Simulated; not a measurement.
# Li (Im-3m) in the unnamed code: notebook

One crystal, Li, is run at these levels: PBE; tasks: single point, equation of state.

Program: the unnamed code. These are calculated values, not measurements. Logs are shortened: lines on timing, memory, paths and dates and some standing lists are left out, and cuts for length are marked.

## (1) The structure

Symmetry: Im-3m, No. 229, cubic system. The conventional cell has a = 3.509 Å, b = 3.509 Å, c = 3.509 Å, α = 90.00°, β = 90.00°, γ = 90.00°. Li (site symmetry m-3m) is surrounded by 8 Li at 3.04 Å.

## (2) Single point, PBE, 20.31 Å³/atom (volume scaled by 0.94)

Contents of input.yaml:

```yaml
crystal:
  lattice:
    - [-1.7188307657, 1.7188307657, 1.7188307657]
    - [1.7188307657, -1.7188307657, 1.7188307657]
    - [1.7188307657, 1.7188307657, -1.7188307657]
  atoms:
    - { symbol: Li, position: [0.0, 0.0, 0.0] }
hamiltonian:
  xc: pbe
  pseudopotentials: { kind: paw, source: jth }
kpoints:
  mp_grid: { grid: [11, 11, 11] }
scf:
  occupations: { method: fermi_dirac, width: 0.05 }
output:
  forces: true
  stress: true
  eigenvalues: true
  write_density: true
  write_potential: true
  elf: true
  volumetric_format: npy
```

Potentials or basis: JTH PAW.

The run is started by

```sh
> dft run input.yaml --threads 2 --pin off --max-ram 5632MiB --backend cpu --events-out ev --progress --plain --runs-dir out
```

Output:

```text
Warning: the checks of this Li dataset prove no rule for summing its radial tables, as where they were carried onto another mesh than they were made on, and Gregory's rule is taken, under which a leading mesh point left out moves its sums only by what lay on the interval it spanned. That does not make them correct, and they differ from Quantum ESPRESSO's on this file; a re-export a fraction of a mesh step off can move them. hamiltonian.pseudopotentials.radial_quadrature: simpson_from_first_knot sums it by `pw.x`'s rule; on a PAW file no value gives `pw.x`'s numbers. What more to know: hamiltonian.pseudopotentials.radial_quadrature, in the input reference
Warning: RAYON_NUM_THREADS=2 ignored (pool sized by the plan → 2); use --threads N
Engine: dft, aarch64-unknown-linux-gnu
Pseudopotentials: kind: paw
Pseudopotential: Li, paw, valence charge 3, recommended cutoff 1170 eV (normal), Li.paw
Functional definition: PBE
  parameter kappa = 0.804
  parameter beta = 0.06672455060314922
  exchange = pbe_x(kappa = kappa, mu = beta*pi^2/3)
  correlation = pbe_c(beta = beta)
Crystal: 1 atoms, lattice volume = 20.312 Å³
Basis set: ecut = 1170 eV, 1865 PW (Γ), exchange–correlation on 72×72×72 points (8 copies of the dense FFT grid, shifted against one another)
Bands: 6, of which v1, the nominal top of the filled ones, is band 2 counted from 1 (1 counted from 0)
Symmetry: 48 space group operations
Space group: Im-3m (ITA 229), of the structure as read, at distance tolerance 2.7e-5 Å
k-points: 56 of 1331
Non-local potential: Li, projectors of the file, l = 0: 3, l = 1: 2
PAW form: soft (Blöchl's): semilocal exchange-correlation on the pseudo side does not see the compensation charge
PAW one-centre angular grid: Li, 110 points (default); XC on 64 Gauss nodes
Initial density: superposition of atomic densities (chi_scale 0.1, normalization cell)
Initial wavefunctions: pseudopotential atomic-orbital guess
Functional: x = pbe(κ = 0.804, μ = 0.2195149727645171), c = pbe(β = 0.06672455060314922)
SCF iter   1: F=—  HF=-205.097982 eV  |F-HF|=—  |Δ(HF+E_count)|=         —  Δρ=1.36e-2  dr2=1.54e-2  ethr=3.10e-3  ⟨swp⟩=3.9  Hψ=2680  notcnv=0
preconditioner: auto → none  [insulator: Δε(μ)=0.196 eV  Ē_g=10.669 eV  σ=0.050 eV  W_gap=0.59  n_scr=0 (ndim 8)  ℏωp=8.2 eV  f_vac=0.000  D(μ)=0.50/eV (n_scr^D=0)  ε∞_Penn≈1.6]
SCF iter   2: F=—  HF=-204.760408 eV  |F-HF|=—  |Δ(HF+E_count)|=   3.38e-1  Δρ=1.81e-3  dr2=5.84e-4  ethr=5.14e-4  ⟨swp⟩=2.0  Hψ=1100  notcnv=0  defer=14
SCF iter   3: F=—  HF=-204.689570 eV  |F-HF|=—  |Δ(HF+E_count)|=   7.08e-2  Δρ=2.54e-3  dr2=3.07e-4  ethr=1.95e-5  ⟨swp⟩=2.1  Hψ=639  notcnv=0  defer=14
SCF iter   4: F=—  HF=-204.689207 eV  |F-HF|=—  |Δ(HF+E_count)|=   3.63e-4  Δρ=1.26e-4  dr2=7.98e-7  ethr=1.02e-5  ⟨swp⟩=1.0  Hψ=322  notcnv=0  defer=14
SCF iter   5: F=—  HF=-204.689213 eV  |F-HF|=—  |Δ(HF+E_count)|=   6.64e-6  Δρ=3.32e-6  dr2=9.01e-10  ethr=3.33e-9  ⟨swp⟩=8.4  Hψ=2095  notcnv=0
SCF iter   6: F=-204.689213 eV  HF=-204.689213 eV  |F-HF|=2.30e-12  |Δ(HF+E_count)|=  7.34e-10  Δρ=2.26e-7  dr2=7.88e-12  ethr=3.00e-11  ⟨swp⟩=3.0  Hψ=1009  notcnv=0
SCF 1 converged in 6 iterations: F = -204.689213 eV  dr2 = 7.88e-12
SCF converged after 6 iterations
Free energy (F): -204.689213 eV
Harris-Foulkes:  -204.689213 eV  (|F-HF|=2.30e-12)
Internal energy: -204.685491 eV  (E = F + TS)
E sigma→0 (E₀):  -204.687352 eV
Entropy (-TS):   -0.003722 eV (-3.722 meV/atom)
Fermi energy:    1.015355 eV
--- Per-component energies (eV) ---
  E_band       = -91.378773
  E_kinetic    = 41.634570
  E_local      = -90.273601  (includes V_loc(G=0)·N_el)
  E_nonlocal   = -95.593659
  E_hartree    = 40.895373
  E_xc         = -16.598988
  E_vxc        = -21.325625  (∫ρ·V_xc dr)
  E_paw        = -16.151242  (= ΣΔE_a)
  E_vpaw       = -7.611186  (= ΣTr[D̂ρ^β])
  E_aug_tail   = 0.000001  (compensation charges beyond the density's cutoff)
  E_ewald      = -68.597946
  E_smearing   = -0.003722  (= −TS)
  E_closure    = 0.000000  (closes the sum)
  Σ components = -204.689213   (vs F -204.689213, Δ=0.00e0)
--- Forces (eV/Å), atoms counted from 1 ---
  atom   1  Li     0.00000000     0.00000000    -0.00000000
  max |Σ_I F_I| component: 1.54e-32 eV/Å
--- Stress (GPa, compression-positive) ---
       -0.042865       0.000000       0.000000
       -0.000000      -0.042865      -0.000000
        0.000000      -0.000000      -0.042865
  P = ⅓ Tr σ = -0.0429 GPa (-0.429 kbar)
--- Band table (eV; the first three rows and the last of 56) ---
  k-point 0: bands = ["-45.5124", "-2.5696", "15.5842", "15.5842", "15.5842", "20.4499"]
  k-point 1: bands = ["-45.5109", "-2.4130", "14.5258", "14.8718", "15.3142", "18.6533"]
  k-point 2: bands = ["-45.5068", "-1.9429", "11.8677", "13.6297", "14.6180", "17.2256"]
  k-point 55: bands = ["-45.4807", "5.5201", "6.6156", "6.6156", "8.8982", "9.9277"]
```

It took 2.1 s on 2 threads of Arm Neoverse N1, shared host; peak memory 0.31 GiB.

What came out:

- Free energy: -204.6892 eV
- Pressure: 0.0 GPa
- Band gap on the k mesh: none (metal or under the smearing width)

## (3) Single point, PBE, 20.74 Å³/atom (volume scaled by 0.96)

Contents of input.yaml:

```yaml
crystal:
  lattice:
    - [-1.7309356065, 1.7309356065, 1.7309356065]
    - [1.7309356065, -1.7309356065, 1.7309356065]
    - [1.7309356065, 1.7309356065, -1.7309356065]
  atoms:
    - { symbol: Li, position: [0.0, 0.0, 0.0] }
hamiltonian:
  xc: pbe
  pseudopotentials: { kind: paw, source: jth }
kpoints:
  mp_grid: { grid: [11, 11, 11] }
scf:
  occupations: { method: fermi_dirac, width: 0.05 }
output:
  forces: true
  stress: true
  eigenvalues: true
```

Potentials or basis: JTH PAW.

The run is started by

```sh
> dft run input.yaml --threads 2 --pin off --max-ram 5632MiB --backend cpu --events-out ev --progress --plain --runs-dir out
```

Run time: 1.6 s. Hardware: 2 threads of Arm Neoverse N1, shared host; peak memory 0.3 GiB.

It converged, with:

- Free energy: -204.6887 eV
- Pressure: -0.3 GPa
- Band gap on the k mesh: none (metal or under the smearing width)

## (4) Single point, PBE, 21.18 Å³/atom (volume scaled by 0.98)

Contents of input.yaml:

```yaml
crystal:
  lattice:
    - [-1.7428734707, 1.7428734707, 1.7428734707]
    - [1.7428734707, -1.7428734707, 1.7428734707]
    - [1.7428734707, 1.7428734707, -1.7428734707]
  atoms:
    - { symbol: Li, position: [0.0, 0.0, 0.0] }
hamiltonian:
  xc: pbe
  pseudopotentials: { kind: paw, source: jth }
kpoints:
  mp_grid: { grid: [11, 11, 11] }
scf:
  occupations: { method: fermi_dirac, width: 0.05 }
output:
  forces: true
  stress: true
  eigenvalues: true
  write_density: true
  write_potential: true
  elf: true
  volumetric_format: npy
```

The run is started by

```sh
> dft run input.yaml --threads 2 --pin off --max-ram 5632MiB --backend cpu --events-out ev --progress --plain --runs-dir out
```

Wall time 2.1 s (2 threads of Arm Neoverse N1, shared host); peak memory 0.31 GiB.

It converged, with:

| Property | Result |
| --- | --- |
| Free energy | -204.6875 eV |
| Pressure | -0.6 GPa |
| Band gap on the k mesh | none (metal or under the smearing width) |

## (5) Single point, PBE, 21.61 Å³/atom

Contents of input.yaml:

```yaml
crystal:
  lattice:
    - [-1.75465, 1.75465, 1.75465]
    - [1.75465, -1.75465, 1.75465]
    - [1.75465, 1.75465, -1.75465]
  atoms:
    - { symbol: Li, position: [0.0, 0.0, 0.0] }
hamiltonian:
  xc: pbe
  pseudopotentials: { kind: paw, source: jth }
kpoints:
  mp_grid: { grid: [11, 11, 11] }
scf:
  occupations: { method: fermi_dirac, width: 0.05 }
output:
  forces: true
  stress: true
  eigenvalues: true
```

The run is started by

```sh
> dft run input.yaml --threads 2 --pin off --max-ram 5632MiB --backend cpu --events-out ev --progress --plain --runs-dir out
```

Wall time 1.6 s (2 threads of Arm Neoverse N1, shared host); peak memory 0.31 GiB.

The run converged. Its results:

| Item | Value |
| --- | --- |
| Free energy | -204.6856 eV |
| Pressure | -0.8 GPa |
| Band gap on the k mesh | none (metal or under the smearing width) |

## (6) Single point, PBE, 22.04 Å³/atom (volume scaled by 1.02)

input.yaml: that of step 5 with these lines changed.

```diff
@@ -2,5 +2,5 @@
   lattice:
-    - [-1.75465, 1.75465, 1.75465]
-    - [1.75465, -1.75465, 1.75465]
-    - [1.75465, 1.75465, -1.75465]
+    - [-1.7662705373, 1.7662705373, 1.7662705373]
+    - [1.7662705373, -1.7662705373, 1.7662705373]
+    - [1.7662705373, 1.7662705373, -1.7662705373]
   atoms:
```

Potentials or basis: JTH PAW.

The run is started by

```sh
> dft run input.yaml --threads 2 --pin off --max-ram 5632MiB --backend cpu --events-out ev --progress --plain --runs-dir out
```

Run time: 1.6 s. Hardware: 2 threads of Arm Neoverse N1, shared host; peak memory 0.31 GiB.

The run converged. Its results:

```
Free energy            : -204.6831 eV
Pressure               : -1.0 GPa
Band gap on the k mesh : none (metal or under the smearing width)
```

## (7) Single point, PBE, 22.47 Å³/atom (volume scaled by 1.04)

Contents of input.yaml:

```yaml
crystal:
  lattice:
    - [-1.7777401479, 1.7777401479, 1.7777401479]
    - [1.7777401479, -1.7777401479, 1.7777401479]
    - [1.7777401479, 1.7777401479, -1.7777401479]
  atoms:
    - { symbol: Li, position: [0.0, 0.0, 0.0] }
hamiltonian:
  xc: pbe
  pseudopotentials: { kind: paw, source: jth }
kpoints:
  mp_grid: { grid: [11, 11, 11] }
scf:
  occupations: { method: fermi_dirac, width: 0.05 }
output:
  forces: true
  stress: true
  eigenvalues: true
  write_density: true
  write_potential: true
  elf: true
  volumetric_format: npy
```

The run is started by

```sh
> dft run input.yaml --threads 2 --pin off --max-ram 5632MiB --backend cpu --events-out ev --progress --plain --runs-dir out
```

Run time: 2.2 s. Hardware: 2 threads of Arm Neoverse N1, shared host; peak memory 0.31 GiB.

The run converged. Its results:

```yaml
Free_energy: -204.6801 eV
Pressure: -1.2 GPa
Band_gap_on_the_k_mesh: none (metal or under the smearing width)
```

## (8) Single point, PBE, 22.91 Å³/atom (volume scaled by 1.06)

Contents of input.yaml:

```yaml
crystal:
  lattice:
    - [-1.7890636389, 1.7890636389, 1.7890636389]
    - [1.7890636389, -1.7890636389, 1.7890636389]
    - [1.7890636389, 1.7890636389, -1.7890636389]
  atoms:
    - { symbol: Li, position: [0.0, 0.0, 0.0] }
hamiltonian:
  xc: pbe
  pseudopotentials: { kind: paw, source: jth }
kpoints:
  mp_grid: { grid: [11, 11, 11] }
scf:
  occupations: { method: fermi_dirac, width: 0.05 }
output:
  forces: true
  stress: true
  eigenvalues: true
```

The run is started by

```sh
> dft run input.yaml --threads 2 --pin off --max-ram 5632MiB --backend cpu --events-out ev --progress --plain --runs-dir out
```

Wall time 1.7 s (2 threads of Arm Neoverse N1, shared host); peak memory 0.31 GiB.

Results (log left out):

| Property | Result |
| --- | --- |
| Free energy | -204.6766 eV |
| Pressure | -1.4 GPa |
| Band gap on the k mesh | none (metal or under the smearing width) |

## (9) Equation of state, PBE

Potentials or basis: JTH PAW.

No new run: the results of the series are fitted here.

What came out:

```yaml
Equilibrium_volume: "20.25 Å³/atom (rough: see the caveat)"
Bulk_modulus: 13.9 GPa (rough)
```

Energy against volume, from the lowest point:
```csv
volume (Å³/atom),energy (meV/atom)
20.312,0.00
20.744,0.50
21.177,1.72
21.609,3.60
22.041,6.08
22.473,9.11
22.905,12.65
```

Caveat: the minimum lies near or beyond the end of the volumes run.
